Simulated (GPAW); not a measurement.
Crystal: Ti3Pt.

```
Pt Ti
1.0
     5.03000    0.00000    0.00000
     0.00000    5.03000    0.00000
     0.00000    0.00000    5.03000
Pt Ti
2 6
Direct
  0.50000 0.50000 0.50000
  0.00000 0.00000 0.00000
  0.00000 0.50000 0.25000
  0.00000 0.50000 0.75000
  0.50000 0.25000 0.00000
  0.75000 0.00000 0.50000
  0.50000 0.75000 0.00000
  0.25000 0.00000 0.50000
```

| Property | Result |
| --- | --- |
| Program | GPAW 26.7.0 |
| Task | relaxation of cell and atoms |
| Functional | PBEsol |
| Dispersion | D3(BJ) |
| Potentials or basis | PAW data sets generated in the run's folder for this functional |
| Cutoff | 600 eV |
| Basis | pw |
| k mesh | 5 × 5 × 5 |
| Occupations | fermi-dirac, width 0.05 eV |
| Spin | no spin polarisation |

At the start: pressure -11.4 GPa; volume 15.91 Å³/atom.

Question: Where does the relaxation end?

Answer: Over 4 steps the energy falls by 35.8 meV/atom and the volume is 14.84 Å³/atom (-6.7 %); space group Pm-3n (No. 223, to 0.05 Å).

Step by step:
| step | energy change (eV) | largest force (eV/Å) | pressure (GPa) | volume (Å³) |
| --- | --- | --- | --- | --- |
| 1 | 0.0000 | 0.0000 | -11.42 | 127.26 |
| 2 | -0.0494 | 0.0000 | -10.56 | 126.49 |
| 3 | -0.2808 | 0.0000 | 1.01 | 118.07 |
| 4 | -0.2864 | 0.0000 | -0.07 | 118.74 |

Final structure:
```
Pt Ti
1.0
     4.91504    0.00000    0.00000
     0.00000    4.91504    0.00000
     0.00000    0.00000    4.91504
Pt Ti
2 6
Direct
  0.50000 0.50000 0.50000
  0.00000 0.00000 0.00000
  0.00000 0.50000 0.25000
  0.00000 0.50000 0.75000
  0.50000 0.25000 0.00000
  0.75000 0.00000 0.50000
  0.50000 0.75000 0.00000
  0.25000 0.00000 0.50000
```

Caveat: the real-space grid changes only in steps as the cell moves; pairwise dispersion overbinds metals, which lowers pressure and volume.

Run time: the PBEsol+D3(BJ) cell relaxation behind this (8 atoms in its input) took 5.9 min on one thread of Arm Neoverse V2. The host was shared, so the time is rough.
